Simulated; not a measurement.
# YS (Fm-3m): reference runs

Reference runs on YS: the cell as given and a disturbed copy.

All numbers are computed with an electronic-structure code; they aren't measurements. Logs are shortened: lines on timing, memory, paths and dates and some standing lists are left out, and cuts for length are marked.

### Step 1. The structure

It takes space group Fm-3m (No. 225, cubic). The conventional cell has a = 5.487 Å, b = 5.487 Å, c = 5.487 Å, α = 90.00°, β = 90.00°, γ = 90.00°. Y (site symmetry m-3m) has 6 S at 2.74 Å as nearest neighbours. S (site symmetry m-3m) is surrounded by 6 Y at 2.74 Å.

### Step 2. Single point, PBEsol

File input.yaml:

```yaml
crystal:
  lattice:
    - [0.0, 2.74365, 2.74365]
    - [2.74365, 0.0, 2.74365]
    - [2.74365, 2.74365, 0.0]
  atoms:
    - { symbol: "Y", position: [0.5, 0.5, 0.5] }
    - { symbol: S, position: [0.0, 0.0, 0.0] }
hamiltonian:
  xc: pbesol
  pseudopotentials: { kind: paw }
kpoints:
  mp_grid: { grid: [8, 8, 8] }
scf:
  occupations: { method: fermi_dirac, width: 0.05 }
output:
  forces: true
  stress: true
  eigenvalues: true
```

Potentials or basis: built-in PAW.

Started as:

```sh
$ dft run input.yaml --threads 2 --pin off --max-ram 5632MiB --backend cpu --events-out ev --progress --plain --runs-dir out
```

What it wrote:

```text
Warning: RAYON_NUM_THREADS=2 ignored (pool sized by the plan → 2); use --threads N
Engine: dft, aarch64-unknown-linux-gnu
Pseudopotentials: kind: paw
Pseudopotential: Y, paw, valence charge 11, recommended cutoff 420 eV (normal), Y.paw
Pseudopotential: S, paw, valence charge 6, recommended cutoff 420 eV (normal), S.paw
Functional definition: PBEsol
  exchange = pbesol_x
  correlation = pbesol_c
Crystal: 2 atoms, lattice volume = 41.306 Å³
Basis set: ecut = 420 eV, 869 PW (Γ), exchange–correlation on 54×54×54 points (8 copies of the dense FFT grid, shifted against one another)
Bands: 13, of which v1, the nominal top of the filled ones, is band 9 counted from 1 (8 counted from 0)
Symmetry: 48 space group operations
Space group: Fm-3m (ITA 225), of the structure as read, at distance tolerance 3.5e-5 Å
k-points: 29 of 512
Non-local potential: Y, projectors of the file, l = 0: 3, l = 1: 2, l = 2: 2, l = 3: 1
Non-local potential: S, projectors of the file, l = 0: 2, l = 1: 2, l = 2: 2
PAW form: soft (Blöchl's): semilocal exchange-correlation on the pseudo side does not see the compensation charge
PAW frozen core: Y, regenerated for the run's functional, and the local potential with it (the file was generated under x = pbe(κ = 0.804, μ = 0.2195149727645171), c = pbe(β = 0.06672455060314922))
PAW frozen core: S, regenerated for the run's functional, and the local potential with it (the file was generated under x = pbe(κ = 0.804, μ = 0.2195149727645171), c = pbe(β = 0.06672455060314922))
PAW one-centre angular grid: Y, 590 points (default); XC on 64 Gauss nodes
PAW one-centre angular grid: S, 110 points (default); XC on 64 Gauss nodes
Initial density: superposition of atomic densities (neutral atoms: chi_scale 0, normalization atom), corrected by the library's trained network
Initial wavefunctions: pseudopotential atomic-orbital guess
Functional: x = pbesol(κ = 0.804, μ = 0.12345679012345678), c = pbesol(β = 0.046)
SCF iter   1: F=—  HF=-4684.256153 eV  |F-HF|=—  |Δ(HF+E_count)|=         —  Δρ=3.47e-3  dr2=6.91e-3  ethr=1.77e-3  ⟨swp⟩=5.9  Hψ=2110  notcnv=0
preconditioner: auto → Kerker (q_TF=auto, 2.353 Å⁻¹)  [metal: Δε(μ)=0.115 eV  Ē_g=9.259 eV  σ=0.050 eV  W_gap=0.41  n_scr=14 (ndim 8)  ℏωp=17.3 eV  f_vac=0.000  D(μ)=1.15/eV (n_scr^D=8)]
SCF iter   2: F=—  HF=-4684.252743 eV  |F-HF|=—  |Δ(HF+E_count)|=   3.41e-3  Δρ=2.23e-3  dr2=3.17e-3  ethr=4.07e-5  ⟨swp⟩=2.0  Hψ=728  notcnv=0
SCF iter   3: F=—  HF=-4684.252173 eV  |F-HF|=—  |Δ(HF+E_count)|=   5.70e-4  Δρ=1.18e-3  dr2=8.61e-4  ethr=1.87e-5  ⟨swp⟩=2.0  Hψ=510  notcnv=0
SCF iter   4: F=—  HF=-4684.251904 eV  |F-HF|=—  |Δ(HF+E_count)|=   2.69e-4  Δρ=1.51e-4  dr2=7.87e-6  ethr=5.06e-6  ⟨swp⟩=2.0  Hψ=496  notcnv=0
SCF iter   5: F=—  HF=-4684.251894 eV  |F-HF|=—  |Δ(HF+E_count)|=   9.84e-6  Δρ=7.06e-5  dr2=3.55e-6  ethr=4.63e-8  ⟨swp⟩=2.0  Hψ=510  notcnv=0
SCF iter   6: F=—  HF=-4684.251894 eV  |F-HF|=—  |Δ(HF+E_count)|=   1.70e-7  Δρ=5.05e-5  dr2=1.91e-6  ethr=2.09e-8  ⟨swp⟩=1.0  Hψ=376  notcnv=0
SCF iter   7: F=—  HF=-4684.251893 eV  |F-HF|=—  |Δ(HF+E_count)|=   4.04e-7  Δρ=2.17e-5  dr2=3.54e-7  ethr=1.12e-8  ⟨swp⟩=2.0  Hψ=463  notcnv=0
SCF iter   8: F=-4684.251893 eV  HF=-4684.251893 eV  |F-HF|=4.11e-9  |Δ(HF+E_count)|=   1.05e-7  Δρ=2.64e-6  dr2=5.25e-9  ethr=5.88e-10  ⟨swp⟩=4.3  Hψ=1149  notcnv=0
SCF 1 converged in 8 iterations: F = -4684.251893 eV  dr2 = 5.25e-9
SCF converged after 8 iterations
Free energy (F): -4684.251893 eV
Harris-Foulkes:  -4684.251893 eV  (|F-HF|=4.11e-9)
Internal energy: -4684.242439 eV  (E = F + TS)
E sigma→0 (E₀):  -4684.247166 eV
Entropy (-TS):   -0.009455 eV (-4.727 meV/atom)
Fermi energy:    12.308675 eV
--- Per-component energies (eV) ---
  E_band       = -77.624588
  E_kinetic    = 416.423372
  E_local      = -613.105226  (includes V_loc(G=0)·N_el)
  E_nonlocal   = 79.572886
  E_hartree    = 194.236784
  E_xc         = -270.667800
  E_vxc        = -289.372800  (∫ρ·V_xc dr)
  E_paw        = -3357.704293  (= ΣΔE_a)
  E_vpaw       = -59.616513  (= ΣTr[D̂ρ^β])
  E_aug_tail   = 0.000004  (compensation charges beyond the density's cutoff)
  E_ewald      = -1133.208887
  E_core_change = 0.210722  (= ΣΔE_core)
  E_smearing   = -0.009455  (= −TS)
  E_closure    = 0.000000  (closes the sum)
  Σ components = -4684.251893   (vs F -4684.251893, Δ=0.00e0)
--- Forces (eV/Å), atoms counted from 1 ---
  atom   1  Y      0.00000000    -0.00000000    -0.00000000
  atom   2  S     -0.00000000     0.00000000     0.00000000
  max |Σ_I F_I| component: 3.79e-29 eV/Å
--- Stress (GPa, compression-positive) ---
       -1.421468      -0.000000       0.000000
        0.000000      -1.421468      -0.000000
       -0.000000       0.000000      -1.421468
  P = ⅓ Tr σ = -1.4215 GPa (-14.215 kbar)
--- Band table (eV; the first three rows and the last of 29) ---
  k-point 0: bands = ["-30.9201", "-10.8852", "-10.8852", "-10.8852", "-2.7593", "8.9346", "8.9346", "8.9346", "12.1203", "12.1203", "12.1203", "12.9612", "12.9612"]
  k-point 1: bands = ["-30.9157", "-10.9557", "-10.8901", "-10.8901", "-2.5828", "8.1146", "8.5086", "8.5086", "12.2807", "12.4294", "12.4294", "13.6674", "13.6674"]
  k-point 2: bands = ["-30.9051", "-11.1185", "-10.9018", "-10.9018", "-2.1395", "6.7206", "7.7848", "7.7848", "12.6186", "13.2267", "13.2267", "15.2883", "15.2883"]
  k-point 28: bands = ["-30.8806", "-11.1118", "-11.1118", "-11.0447", "-1.8486", "6.8673", "7.1138", "7.1138", "13.1578", "13.1578", "15.0999", "15.7401", "16.1796"]
```

It took 0.81 s on 2 threads of Arm Neoverse V1, shared host; peak memory 0.29 GiB.

Results:

```
Free energy            : -4684.2519 eV
Pressure               : -1.4 GPa
Band gap on the k mesh : none (metal or under the smearing width)
```

Levels at points of the mesh, in eV from the Fermi level:
| k point | band 7 | band 8 | band 9 | band 10 | band 11 | band 12 |
| --- | --- | --- | --- | --- | --- | --- |
| (0.00, 0.00, 0.00) | -3.37 | -3.37 | -0.19 | -0.19 | -0.19 | 0.65 |
| (0.00, 0.00, -0.50) | -5.24 | -5.24 | 2.00 | 2.72 | 2.81 | 2.81 |
| (0.00, -0.50, -0.50) | -4.08 | -4.08 | -2.36 | 1.91 | 3.19 | 3.85 |

Caveat: the PAW data sets come from PBE, with cores solved anew for the run's functional, which leaves a small shift of forces and pressure.

### Step 3. Single point, PBEsol (atoms moved at random, drawn with an rms of 0.05 Å)

Edit input.yaml of step 2 so:

```diff
@@ -6,4 +6,4 @@
   atoms:
-    - { symbol: "Y", position: [0.5, 0.5, 0.5] }
-    - { symbol: S, position: [0.0, 0.0, 0.0] }
+    - { symbol: "Y", position: [0.497945, 0.500903, 0.490317] }
+    - { symbol: S, position: [-0.009857, 0.010125, 0.004289] }
 hamiltonian:
```

Potentials or basis: built-in PAW.

Started as:

```sh
$ dft run input.yaml --threads 2 --pin off --max-ram 5632MiB --backend cpu --events-out ev --progress --plain --runs-dir out
```

What it wrote:

```text
Warning: RAYON_NUM_THREADS=2 ignored (pool sized by the plan → 2); use --threads N
Engine: dft, aarch64-unknown-linux-gnu
Pseudopotentials: kind: paw
Pseudopotential: Y, paw, valence charge 11, recommended cutoff 420 eV (normal), Y.paw
Pseudopotential: S, paw, valence charge 6, recommended cutoff 420 eV (normal), S.paw
Functional definition: PBEsol
  exchange = pbesol_x
  correlation = pbesol_c
Crystal: 2 atoms, lattice volume = 41.306 Å³
Basis set: ecut = 420 eV, 869 PW (Γ), exchange–correlation on 54×54×54 points (8 copies of the dense FFT grid, shifted against one another)
Bands: 13, of which v1, the nominal top of the filled ones, is band 9 counted from 1 (8 counted from 0)
Symmetry: 1 space group operations
Space group: P1 (ITA 1), of the structure as read, at distance tolerance 3.5e-5 Å
k-points: 260 of 512 (time reversal used)
Non-local potential: Y, projectors of the file, l = 0: 3, l = 1: 2, l = 2: 2, l = 3: 1
Non-local potential: S, projectors of the file, l = 0: 2, l = 1: 2, l = 2: 2
PAW form: soft (Blöchl's): semilocal exchange-correlation on the pseudo side does not see the compensation charge
PAW frozen core: Y, regenerated for the run's functional, and the local potential with it (the file was generated under x = pbe(κ = 0.804, μ = 0.2195149727645171), c = pbe(β = 0.06672455060314922))
PAW frozen core: S, regenerated for the run's functional, and the local potential with it (the file was generated under x = pbe(κ = 0.804, μ = 0.2195149727645171), c = pbe(β = 0.06672455060314922))
PAW one-centre angular grid: Y, 590 points (default); XC on 64 Gauss nodes
PAW one-centre angular grid: S, 110 points (default); XC on 64 Gauss nodes
Initial density: superposition of atomic densities (neutral atoms: chi_scale 0, normalization atom), corrected by the library's trained network
Initial wavefunctions: pseudopotential atomic-orbital guess
Functional: x = pbesol(κ = 0.804, μ = 0.12345679012345678), c = pbesol(β = 0.046)
SCF iter   1: F=—  HF=-4684.240298 eV  |F-HF|=—  |Δ(HF+E_count)|=         —  Δρ=3.45e-3  dr2=6.76e-3  ethr=1.77e-3  ⟨swp⟩=5.8  Hψ=18885  notcnv=0
preconditioner: auto → Kerker (q_TF=auto, 2.353 Å⁻¹)  [metal: Δε(μ)=0.005 eV  Ē_g=9.280 eV  σ=0.050 eV  W_gap=0.03  n_scr=14 (ndim 8)  ℏωp=17.3 eV  f_vac=0.000  D(μ)=1.18/eV (n_scr^D=8)]
SCF iter   2: F=—  HF=-4684.236735 eV  |F-HF|=—  |Δ(HF+E_count)|=   3.56e-3  Δρ=2.24e-3  dr2=3.22e-3  ethr=3.98e-5  ⟨swp⟩=2.0  Hψ=6761  notcnv=0
SCF iter   3: F=—  HF=-4684.236216 eV  |F-HF|=—  |Δ(HF+E_count)|=   5.19e-4  Δρ=1.31e-3  dr2=1.06e-3  ethr=1.89e-5  ⟨swp⟩=2.0  Hψ=4555  notcnv=0
SCF iter   4: F=—  HF=-4684.235898 eV  |F-HF|=—  |Δ(HF+E_count)|=   3.18e-4  Δρ=3.05e-4  dr2=4.95e-5  ethr=6.21e-6  ⟨swp⟩=2.0  Hψ=4239  notcnv=0
SCF iter   5: F=—  HF=-4684.235881 eV  |F-HF|=—  |Δ(HF+E_count)|=   1.72e-5  Δρ=3.90e-5  dr2=5.93e-7  ethr=2.91e-7  ⟨swp⟩=2.0  Hψ=4455  notcnv=0
SCF iter   6: F=—  HF=-4684.235881 eV  |F-HF|=—  |Δ(HF+E_count)|=   2.21e-7  Δρ=2.12e-5  dr2=3.19e-7  ethr=5.88e-10  ⟨swp⟩=5.9  Hψ=15572  notcnv=0
SCF iter   7: F=-4684.235881 eV  HF=-4684.235881 eV  |F-HF|=3.05e-8  |Δ(HF+E_count)|=   7.01e-8  Δρ=7.48e-6  dr2=3.97e-8  ethr=5.88e-10  ⟨swp⟩=3.0  Hψ=11544  notcnv=0
SCF 1 converged in 7 iterations: F = -4684.235881 eV  dr2 = 3.97e-8
SCF converged after 7 iterations
Free energy (F): -4684.235881 eV
Harris-Foulkes:  -4684.235881 eV  (|F-HF|=3.05e-8)
Internal energy: -4684.226138 eV  (E = F + TS)
E sigma→0 (E₀):  -4684.231009 eV
Entropy (-TS):   -0.009743 eV (-4.872 meV/atom)
Fermi energy:    12.302995 eV
--- Per-component energies (eV) ---
  E_band       = -77.606954
  E_kinetic    = 416.500793
  E_local      = -613.580347  (includes V_loc(G=0)·N_el)
  E_nonlocal   = 79.585360
  E_hartree    = 194.454309
  E_xc         = -270.687782
  E_vxc        = -289.398730  (∫ρ·V_xc dr)
  E_paw        = -3357.710251  (= ΣΔE_a)
  E_vpaw       = -59.623281  (= ΣTr[D̂ρ^β])
  E_aug_tail   = 0.000004  (compensation charges beyond the density's cutoff)
  E_ewald      = -1132.998945
  E_core_change = 0.210722  (= ΣΔE_core)
  E_smearing   = -0.009743  (= −TS)
  E_closure    = -0.000000  (closes the sum)
  Σ components = -4684.235881   (vs F -4684.235881, Δ=0.00e0)
--- Forces (eV/Å), atoms counted from 1 ---
  atom   1  Y      0.47015762     0.12268684     0.02818342
  atom   2  S     -0.47015912    -0.12268710    -0.02818366
  max |Σ_I F_I| component: 1.49e-6 eV/Å
--- Stress (GPa, compression-positive) ---
       -0.847970      -0.031673      -0.007286
       -0.031673      -1.395041      -0.001985
       -0.007286      -0.001985      -1.434912
  P = ⅓ Tr σ = -1.2260 GPa (-12.260 kbar)
--- Band table (eV; the first three rows and the last of 260) ---
  k-point 0: bands = ["-30.9162", "-10.8853", "-10.8816", "-10.8814", "-2.7588", "8.9117", "8.9147", "8.9149", "12.1232", "12.1441", "12.1471", "12.9673", "13.0002"]
  k-point 1: bands = ["-30.9118", "-10.9537", "-10.8886", "-10.8864", "-2.5825", "8.0915", "8.4964", "8.5098", "12.2762", "12.4297", "12.4390", "13.6840", "13.7080"]
  k-point 2: bands = ["-30.9012", "-11.1167", "-10.9003", "-10.8982", "-2.1398", "6.7129", "7.7802", "7.7872", "12.6115", "13.2196", "13.2229", "15.3058", "15.3210"]
  k-point 259: bands = ["-30.8861", "-11.3319", "-10.9167", "-10.9147", "-1.4435", "5.1950", "7.0687", "7.0709", "14.2868", "15.0310", "15.1157", "15.1197", "18.0894"]
```

Wall time 8.2 s (2 threads of Arm Neoverse V1, shared host); peak memory 0.44 GiB.

Results:

```
Free energy            : -4684.2359 eV
Pressure               : -1.2 GPa
Largest force          : 0.487 eV/Å
Band gap on the k mesh : none (metal or under the smearing width)
```

Forces in eV/Å, atoms in the order of the input:
```
Y    0.470  0.123  0.028
S   -0.470 -0.123 -0.028
```

Caveat: the PAW data sets come from PBE, with cores solved anew for the run's functional, which leaves a small shift of forces and pressure.
